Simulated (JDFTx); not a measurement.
# HgS (F-43m) in JDFTx: further runs

Runs on HgS. Level: PBEsol. Tasks: equation of state.

Everything below comes from runs of JDFTx 1.7.0 (patched build). Logs are shortened: lines on timing, memory, paths and dates and some standing lists are left out, and cuts for length are marked. The log counts tension as positive stress, the text compression.

## (1) The structure

The structure is cubic, space group F-43m (No. 216). Conventional cell: a = 5.852 Å, b = 5.852 Å, c = 5.852 Å, α = 90.00°, β = 90.00°, γ = 90.00°. Around Hg (site symmetry -43m) lie 4 S at 2.53 Å. S (site symmetry -43m) is surrounded by 4 Hg at 2.53 Å.

Measurements of this composition are mostly on another form, of space group No. 152.

## (2) Equation of state, PBEsol, 23.54 Å³/atom (volume scaled by 0.94)

The input, HgS.in:

```
lattice Face-Centered Cubic 10.8323713008
coords-type Lattice
ion Hg     0.0000000000     0.0000000000     0.0000000000 1
ion S      0.7500000000     0.7500000000     0.7500000000 1

ion-species pseudo/Hg.upf
ion-species pseudo/S.upf
elec-cutoff 33 264
elec-ex-corr gga-PBEsol
kpoint-folding 8 8 8
elec-smearing Fermi 0.0018374661
elec-n-bands 19
electronic-SCF nIterations 100 energyDiffThreshold 1e-09
electronic-minimize nIterations 30 energyDiffThreshold 1e-7
forces-output-coords Cartesian

dump-name run.$VAR
dump End Ecomponents EigStats BandEigs Kpoints Forces Stress
```

Potentials or basis: PseudoDojo-SR-PBEsol-0.4.1-standard.

The run is started by

```sh
$ jdftx -c 1 -i HgS.in -o HgS.out
```

What it wrote:

```text
*************** JDFTx 1.7.0 (patched build) ***************

Input parsed successfully to the following command list (including defaults):
[... the input with its defaults ...]

---------- Setting up symmetries ----------

Found 48 point-group symmetries of the bravais lattice
Found 24 space-group symmetries with basis
Applied RMS atom displacement 0 bohrs to make symmetries exact.

---------- Initializing the Grid ----------
R =
[            0      5.41619      5.41619  ]
[      5.41619            0      5.41619  ]
[      5.41619      5.41619            0  ]
unit cell volume = 317.768
G =
[  -0.580038   0.580038   0.580038  ]
[   0.580038  -0.580038   0.580038  ]
[   0.580038   0.580038  -0.580038  ]
Minimum fftbox size, Smin = [  60  60  60  ]
Chosen fftbox size, S = [  60  60  60  ]

---------- Initializing tighter grid for wavefunction operations ----------
R =
[            0      5.41619      5.41619  ]
[      5.41619            0      5.41619  ]
[      5.41619      5.41619            0  ]
unit cell volume = 317.768
G =
[  -0.580038   0.580038   0.580038  ]
[   0.580038  -0.580038   0.580038  ]
[   0.580038   0.580038  -0.580038  ]
Minimum fftbox size, Smin = [  40  40  40  ]
Chosen fftbox size, S = [  40  40  40  ]

---------- Exchange Correlation functional ----------
Initalized PBEsol GGA exchange.
Initalized PBEsol GGA correlation.

---------- Setting up pseudopotentials ----------
Width of ionic core gaussian charges (only for fluid interactions / plotting) set to 0

Reading pseudopotential file 'pseudo/Hg.upf':
  'Hg' pseudopotential, 'PBESOL' functional
  Generated using ONCVPSP code by D. R. Hamann
  20 valence electrons, 4 orbitals, 7 projectors, 1001 radial grid points, with lMax = 3
    5S    l: 0   occupation:  2.0   eigenvalue: -4.345523
    5P    l: 1   occupation:  6.0   eigenvalue: -2.445050
    5D    l: 2   occupation: 10.0   eigenvalue: -0.363070
    6S    l: 0   occupation:  2.0   eigenvalue: -0.252345
  Core radius for overlap checks: 1.57 bohrs.

Reading pseudopotential file 'pseudo/S.upf':
  'S' pseudopotential, 'PBESOL' functional
  Generated using ONCVPSP code by D. R. Hamann
  6 valence electrons, 2 orbitals, 6 projectors, 1001 radial grid points, with lMax = 2
    3S    l: 0   occupation:  2.0   eigenvalue: -0.631879
    3P    l: 1   occupation:  4.0   eigenvalue: -0.256451
  Core radius for overlap checks: 1.58 bohrs.

Initialized 2 species with 2 total atoms.

Folded 1 k-points by 8x8x8 to 512 k-points.

---------- Setting up k-points, bands, fillings ----------
Adding inversion symmetry to k-mesh for non-inversion-symmetric unit cell.
Reduced to 29 k-points under symmetry.
Computing the number of bands and number of electrons
Calculating initial fillings.
nElectrons:  26.000000   nBands: 19   nStates: 29

----- Setting up reduced wavefunction bases (one per k-point) -----
average nbasis = 2876.338 , ideal nbasis = 2877.236

---------- Setting up ewald sum ----------
Optimum gaussian width for ewald sums = 2.459938 bohr.
Real space sum over 1331 unit cells with max indices [  5  5  5  ]
Reciprocal space sum over 2197 terms with max indices [  6  6  6  ]

---------- Allocating electronic variables ----------
Initializing wave functions:  linear combination of atomic orbitals
Note: number of bands (19) exceeds available atomic orbitals (14)
Hg pseudo-atom occupations:   s ( 2 2 )  p ( 6 )  d ( 10 )
S pseudo-atom occupations:   s ( 2 )  p ( 4 )
	FillingsUpdate:  mu: +0.404880854  nElectrons: 26.000000
LCAOMinimize: Iter:   0  F: -166.3040190122045203  |grad|_K:  3.027e-03  alpha:  1.000e+00
	FillingsUpdate:  mu: +0.369724366  nElectrons: 26.000000
LCAOMinimize: Iter:   1  F: -166.3305617739131890  |grad|_K:  5.721e-05  alpha:  5.487e-01  linmin:  3.675e-02  cgtest: -1.275e-01
	FillingsUpdate:  mu: +0.369301977  nElectrons: 26.000000
LCAOMinimize: Iter:   2  F: -166.3305756927079528  |grad|_K:  1.045e-05  alpha:  8.268e-01  linmin:  3.951e-03  cgtest:  9.339e-02
	FillingsUpdate:  mu: +0.369435682  nElectrons: 26.000000
LCAOMinimize: Iter:   3  F: -166.3305760584912605  |grad|_K:  2.367e-06  alpha:  6.413e-01  linmin: -8.041e-05  cgtest:  9.943e-03
	FillingsUpdate:  mu: +0.369435977  nElectrons: 26.000000
LCAOMinimize: Iter:   4  F: -166.3305760805153000  |grad|_K:  1.842e-07  alpha:  7.511e-01  linmin: -3.256e-04  cgtest: -3.354e-03
LCAOMinimize: Converged (|Delta F|<1.000000e-06 for 2 iters).

-------- Electronic minimization -----------
Will mix electronic density at each iteration.
	FillingsUpdate:  mu: +0.369435977  nElectrons: 26.000000
	FillingsUpdate:  mu: +0.362671640  nElectrons: 26.000000
SCF: Cycle:  0   F: -166.410454425775328   dF: -7.988e-02   |Residual|: 9.884e-02   |deigs|: 1.109e-01
	FillingsUpdate:  mu: +0.347356859  nElectrons: 26.000000
SCF: Cycle:  1   F: -166.423560662996607   dF: -1.311e-02   |Residual|: 3.521e-02   |deigs|: 1.157e-02
	FillingsUpdate:  mu: +0.342277438  nElectrons: 26.000000
SCF: Cycle:  2   F: -166.424318865802348   dF: -7.582e-04   |Residual|: 9.385e-03   |deigs|: 3.012e-03
	FillingsUpdate:  mu: +0.342770659  nElectrons: 26.000000
SCF: Cycle:  3   F: -166.424337487366216   dF: -1.862e-05   |Residual|: 2.944e-03   |deigs|: 6.621e-04
	FillingsUpdate:  mu: +0.343152038  nElectrons: 26.000000
SCF: Cycle:  4   F: -166.424340363648298   dF: -2.876e-06   |Residual|: 5.226e-04   |deigs|: 4.753e-04
	FillingsUpdate:  mu: +0.343207245  nElectrons: 26.000000
SCF: Cycle:  5   F: -166.424340842703685   dF: -4.791e-07   |Residual|: 2.381e-04   |deigs|: 1.518e-04
	FillingsUpdate:  mu: +0.343244283  nElectrons: 26.000000
SCF: Cycle:  6   F: -166.424340998443597   dF: -1.557e-07   |Residual|: 5.985e-05   |deigs|: 8.737e-05
	FillingsUpdate:  mu: +0.343240540  nElectrons: 26.000000
SCF: Cycle:  7   F: -166.424341049311778   dF: -5.087e-08   |Residual|: 3.230e-05   |deigs|: 8.218e-05
	FillingsUpdate:  mu: +0.343243300  nElectrons: 26.000000
SCF: Cycle:  8   F: -166.424341070742628   dF: -2.143e-08   |Residual|: 1.595e-05   |deigs|: 9.804e-05
	FillingsUpdate:  mu: +0.343244440  nElectrons: 26.000000
SCF: Cycle:  9   F: -166.424341077884407   dF: -7.142e-09   |Residual|: 1.371e-05   |deigs|: 7.669e-05
	FillingsUpdate:  mu: +0.343244101  nElectrons: 26.000000
SCF: Cycle: 10   F: -166.424341080872694   dF: -2.988e-09   |Residual|: 2.588e-05   |deigs|: 7.597e-05
	FillingsUpdate:  mu: +0.343246299  nElectrons: 26.000000
SCF: Cycle: 11   F: -166.424341082366055   dF: -1.493e-09   |Residual|: 3.213e-06   |deigs|: 7.689e-05
	FillingsUpdate:  mu: +0.343246122  nElectrons: 26.000000
SCF: Cycle: 12   F: -166.424341082900867   dF: -5.348e-10   |Residual|: 4.002e-06   |deigs|: 6.351e-05
	FillingsUpdate:  mu: +0.343246100  nElectrons: 26.000000
SCF: Cycle: 13   F: -166.424341083193696   dF: -2.928e-10   |Residual|: 3.641e-06   |deigs|: 6.485e-05
SCF: Converged (|Delta E|<1.000000e-09 for 2 iters).

Setting wave functions to eigenvectors of Hamiltonian

# Stress tensor in Cartesian coordinates [Eh/a0^3]:
[ -0.000179198            0            0  ]
[            0 -0.000179198            0  ]
[            0            0 -0.000179198  ]

# Ionic positions in lattice coordinates:
ion Hg   0.000000000000000   0.000000000000000   0.000000000000000 1
ion S   0.750000000000000   0.750000000000000   0.750000000000000 1

# Forces in Cartesian coordinates:
force Hg  -0.000000000000000   0.000000000000000   0.000000000000000 1
force S   0.000000000000000   0.000000000000000  -0.000000000000000 1

# Energy components:
   Eewald =     -101.1534979861009163
       EH =       51.5657423575297145
     Eloc =     -156.4589658432113879
      Enl =        7.5030968226346726
      Exc =      -30.6161270176930849
 Exc_core =       11.1563099061793150
       KE =       51.5791214119199495
-------------------------------------
     Etot =     -166.4243203487417588
       TS =        0.0000207344519324
-------------------------------------
        F =     -166.4243410831936956

IonicMinimize: Iter:   0  F: -166.424341083193696  |grad|_K:  2.033e-35
IonicMinimize: Converged (|grad|_K<1.000000e-04).

#--- Lowdin population analysis ---
# oxidation-state Hg +1.146
# oxidation-state S -0.910

Dumping 'run.eigStats' ...
	eMin: -3.875843 at state 0 ( [ +0.000000 +0.000000 +0.000000 ] spin 0 )
	HOMO: +0.341383 at state 0 ( [ +0.000000 +0.000000 +0.000000 ] spin 0 )
	mu  : +0.343246
	LUMO: +0.369764 at state 1 ( [ +0.000000 +0.000000 +0.125000 ] spin 0 )
	eMax: +0.804248 at state 28 ( [ +0.250000 +0.500000 -0.250000 ] spin 0 )
	HOMO-LUMO gap: +0.028380
	Optical gap  : +0.034768 at state 1 ( [ +0.000000 +0.000000 +0.125000 ] spin 0 )
Done!
[note: the HOMO, LUMO and gaps printed at the end count levels as full or empty at half filling, so they show a gap where a level is partly filled]
[note: the Lowdin charges miss the electrons that lie outside the files' atomic orbitals]
```

Wall time 77 s (1 thread of Arm Neoverse V1, shared host); peak memory 0.13 GiB.

What came out:

```yaml
Free_energy: -4528.6370 eV
Pressure: 5.3 GPa
Band_gap_on_the_k_mesh: none (metal or under the smearing width)
```

## (3) Equation of state, PBEsol, 24.05 Å³/atom (volume scaled by 0.96)

Edit HgS.in of step 2 so:

```diff
@@ -1,2 +1,2 @@
-lattice Face-Centered Cubic 10.8323713008
+lattice Face-Centered Cubic 10.9086581192
 coords-type Lattice
```

Potentials or basis: PseudoDojo-SR-PBEsol-0.4.1-standard.

The run is started by

```sh
$ jdftx -c 1 -i HgS.in -o HgS.out
```

Run time: 79 s. Hardware: 1 thread of Arm Neoverse V1, shared host; peak memory 0.13 GiB.

The run converged. Its results:

```
Free energy            : -4528.6646 eV
Pressure               : 3.6 GPa
Band gap on the k mesh : none (metal or under the smearing width)
```

## (4) Equation of state, PBEsol, 24.55 Å³/atom (volume scaled by 0.98)

Edit HgS.in of step 3 so:

```diff
@@ -1,2 +1,2 @@
-lattice Face-Centered Cubic 10.9086581192
+lattice Face-Centered Cubic 10.9838926213
 coords-type Lattice
```

The run is started by

```sh
$ jdftx -c 1 -i HgS.in -o HgS.out
```

Wall time 2.3 min (1 thread of Arm Neoverse V1, shared host); peak memory 0.13 GiB.

It converged, with:

| Item | Value |
| --- | --- |
| Free energy | -4528.6821 eV |
| Pressure | 2.0 GPa |
| Band gap on the k mesh | none (metal or under the smearing width) |

## (5) Equation of state, PBEsol, 25.05 Å³/atom

Edit HgS.in of step 4 so:

```diff
@@ -1,2 +1,2 @@
-lattice Face-Centered Cubic 10.9838926213
+lattice Face-Centered Cubic 11.0581103635
 coords-type Lattice
```

The run is started by

```sh
$ jdftx -c 1 -i HgS.in -o HgS.out
```

Wall time 2.3 min (1 thread of Arm Neoverse V1, shared host); peak memory 0.13 GiB.

It converged, with:

```
Free energy            : -4528.6906 eV
Pressure               : 0.7 GPa
Band gap on the k mesh : none (metal or under the smearing width)
```

## (6) Equation of state, PBEsol, 25.55 Å³/atom (volume scaled by 1.02)

Edit HgS.in of step 5 so:

```diff
@@ -1,2 +1,2 @@
-lattice Face-Centered Cubic 11.0581103635
+lattice Face-Centered Cubic 11.1313450168
 coords-type Lattice
```

Potentials or basis: PseudoDojo-SR-PBEsol-0.4.1-standard.

The run is started by

```sh
$ jdftx -c 1 -i HgS.in -o HgS.out
```

It took 2.3 min on 1 thread of Arm Neoverse V1, shared host; peak memory 0.14 GiB.

Results (log left out):

```
Free energy            : -4528.6911 eV
Pressure               : -0.5 GPa
Band gap on the k mesh : none (metal or under the smearing width)
```

## (7) Equation of state, PBEsol, 26.05 Å³/atom (volume scaled by 1.04)

Edit HgS.in of step 6 so:

```diff
@@ -1,2 +1,2 @@
-lattice Face-Centered Cubic 11.1313450168
+lattice Face-Centered Cubic 11.2036285034
 coords-type Lattice
```

The run is started by

```sh
$ jdftx -c 1 -i HgS.in -o HgS.out
```

Wall time 2.3 min (1 thread of Arm Neoverse V1, shared host); peak memory 0.14 GiB.

It converged, with:

| Property | Result |
| --- | --- |
| Free energy | -4528.6845 eV |
| Pressure | -1.6 GPa |
| Band gap on the k mesh | none (metal or under the smearing width) |

## (8) Equation of state, PBEsol, 26.55 Å³/atom (volume scaled by 1.06)

Edit HgS.in of step 7 so:

```diff
@@ -1,2 +1,2 @@
-lattice Face-Centered Cubic 11.2036285034
+lattice Face-Centered Cubic 11.2749911184
 coords-type Lattice
```

The run is started by

```sh
$ jdftx -c 1 -i HgS.in -o HgS.out
```

Wall time 2.3 min (1 thread of Arm Neoverse V1, shared host); peak memory 0.14 GiB.

The run converged. Its results:

* Free energy: -4528.6716 eV
* Pressure: -2.6 GPa
* Band gap on the k mesh: none (metal or under the smearing width)

## (9) Equation of state, PBEsol

Potentials or basis: PseudoDojo-SR-PBEsol-0.4.1-standard.

This step only gathers the single runs of the series.

Results:

* Equilibrium volume: 25.33 Å³/atom
* Bulk modulus: 60 GPa
* Pressure derivative of the bulk modulus: 4.9

Energy against volume, from the lowest point:
| volume (Å³/atom) | energy (meV/atom) |
| --- | --- |
| 23.544 | 27.05 |
| 24.045 | 13.25 |
| 24.546 | 4.50 |
| 25.047 | 0.25 |
| 25.548 | 0.00 |
| 26.049 | 3.31 |
| 26.550 | 9.78 |
